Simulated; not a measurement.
The following input was run with an electronic-structure code.

```yaml
crystal:
  lattice:
    - [-3.0022052779, 3.0022052779, 2.4598203008]
    - [3.0022052779, -3.0022052779, 2.4598203008]
    - [3.0022052779, 3.0022052779, -2.4598203008]
  atoms:
    - { symbol: Ta, position: [0.6626395544, 0.8373604456, 0.5] }
    - { symbol: Ta, position: [0.8373604456, 0.3373604456, 0.1747208911] }
    - { symbol: Ta, position: [0.3373604456, 0.1626395544, 0.5] }
    - { symbol: Ta, position: [0.1626395544, 0.6626395544, 0.8252791089] }
    - { symbol: Si, position: [0.25, 0.25, 0.0] }
    - { symbol: Si, position: [0.75, 0.75, 0.0] }
basis:
  ecutwfc: 420
kpoints:
  mp_grid: { grid: [10, 10, 10] }
hamiltonian:
  xc: pbe
scf:
  occupations: { method: gaussian, width: 0.1 }
output:
  forces: true
  stress: true
  eigenvalues: true
relax:
  adjacent_minimum: "off"
  f_tol: 0.01
  max_steps: 30
  cell: { stress_tol: 0.1, fix: [volume] }
```

Run as
```bash
dft run input.yaml --threads 1 --pin off --max-ram 2560MiB --backend cpu --events-out ev --progress --plain --runs-dir out
```

Theory: DFT PBE, scalar-relativistic, plane waves, PAW.

From the run's log, abridged (final results; tables in files aren't shown):

```
SCF 4 converged in 4 iterations: F = -41003.380911 eV  dr2 = 3.25e-12
SCF converged after 4 iterations
Free energy (F): -41003.380911 eV
Harris-Foulkes:  -41003.380911 eV  (|F-HF|=2.91e-11)
Internal energy: -41003.365283 eV  (E = F + TS)
E sigma→0 (E₀):  -41003.373097 eV
Entropy (-TS):   -0.015628 eV (-2.605 meV/atom)
Fermi energy:    19.233510 eV
--- Per-component energies (eV) ---
  E_band       = -317.405180
  E_kinetic    = 1571.537759
  E_local      = -2301.086373  (includes V_loc(G=0)·N_el)
  E_nonlocal   = 113.430937
  E_hartree    = 842.761212
  E_xc         = -996.421478
  E_vxc        = -925.805067  (∫ρ·V_xc dr)
  E_paw        = -34615.192852  (= ΣΔE_a)
  E_vpaw       = -461.005283  (= ΣTr[D̂ρ^β])
  E_aug_tail   = 0.000502  (compensation charges beyond the density's cutoff)
  E_ewald      = -5618.394990
  E_smearing   = -0.015628  (= −TS)
--- Forces (eV/Å), atoms counted from 1 ---
  atom   1  Ta    -0.00087980     0.00087980     0.00000000
  atom   2  Ta    -0.00087980    -0.00087980     0.00000000
  atom   3  Ta     0.00087980    -0.00087980     0.00000000
  atom   4  Ta     0.00087980     0.00087980     0.00000000
  atom   5  Si     0.00000000     0.00000000     0.00000000
  atom   6  Si     0.00000000     0.00000000     0.00000000
--- Stress (GPa, compression-positive) ---
       24.543919       0.000000       0.000000
        0.000000      24.543919       0.000000
        0.000000       0.000000      24.482601
  P = ⅓ Tr σ = 24.5235 GPa (245.235 kbar)
--- Band table (eV; the first three rows and the last of 102) ---
  k-point 0: bands = ["-48.3302", "-48.2726", "-48.2134", "-48.2134", "-15.1930", "-15.1331", "-15.1331", "-15.0886", "-15.0791", "-15.0791", "-14.9964", "-14.8551", "-14.7560", "-14.4119", "-14.3959", "-14.3959", "6.7073", "11.4513", "14.0468", "14.2242", "14.7153", "14.7153", "16.5015", "16.5015", "16.5141", "16.6060", "16.6060", "17.1164", "19.4456", "19.4757", "20.2146", "20.6345", "20.6345", "20.9397", "20.9397", "21.0846"]
  k-point 1: bands = ["-48.3282", "-48.2725", "-48.2155", "-48.2134", "-15.2022", "-15.1458", "-15.1336", "-15.0954", "-15.0795", "-15.0499", "-14.9865", "-14.8635", "-14.7352", "-14.4158", "-14.4156", "-14.3966", "6.8012", "11.5157", "13.7536", "13.7996", "14.9818", "15.1654", "16.2511", "16.4844", "16.4868", "16.4997", "16.7081", "17.1243", "19.2041", "19.5231", "20.1191", "20.2434", "20.4752", "21.0601", "21.4466", "21.4930"]
  k-point 2: bands = ["-48.3226", "-48.2721", "-48.2217", "-48.2134", "-15.2119", "-15.1480", "-15.1316", "-15.1302", "-15.0804", "-14.9936", "-14.9668", "-14.8839", "-14.6855", "-14.4670", "-14.4276", "-14.3988", "7.0658", "11.6981", "13.1162", "13.4308", "15.3108", "15.3762", "16.1984", "16.3283", "16.4351", "16.5103", "16.8725", "16.8847", "19.0249", "19.6391", "19.7899", "19.9190", "20.0661", "21.4937", "22.0039", "22.3532"]
  k-point 101: bands = ["-48.2623", "-48.2623", "-48.2552", "-48.2504", "-15.3713", "-15.2800", "-15.1898", "-15.0122", "-15.0122", "-14.9104", "-14.7967", "-14.7956", "-14.5689", "-14.5689", "-14.5190", "-14.5190", "9.0129", "11.6352", "12.6582", "12.6582", "13.4985", "15.3270", "15.3270", "15.8193", "16.7635", "17.5686", "18.0686", "18.0908", "18.1229", "18.1229", "18.9264", "19.3726", "19.9391", "19.9391", "22.2680", "23.0253"]
--- Relaxed structure (3 steps of the walk, 2 accepted, 1 SCFs on fresh bases) ---
  F+E_penalty+E_count = -41003.38091050 eV   max|allowed force component| = 8.798e-4 eV/Å   (the final SCF, on the basis selected at the relaxed cell)
  cell:  # Å, volume = 88.6838 Å³
    - [-3.00322648, 3.00322648, 2.45814772]
    - [3.00322648, -3.00322648, 2.45814772]
    - [3.00322648, 3.00322648, -2.45814772]
  atoms:
    - { symbol: Ta, position: [0.66228666, 0.83771333, 0.49999999] }
    - { symbol: Ta, position: [0.83771333, 0.33771333, 0.17542667] }
    - { symbol: Ta, position: [0.33771333, 0.16228666, 0.49999999] }
    - { symbol: Ta, position: [0.16228666, 0.66228666, 0.82457332] }
    - { symbol: Si, position: [0.24999999, 0.24999999, 0.0] }
    - { symbol: Si, position: [0.75, 0.75, 0.0] }
```

The relaxation met its thresholds.

The run took 2.3 min on 1 thread of AMD EPYC 7571 (shared host), peak memory 0.6 GiB.

Spin–orbit coupling is left out, which can shift energies with elements as heavy as these.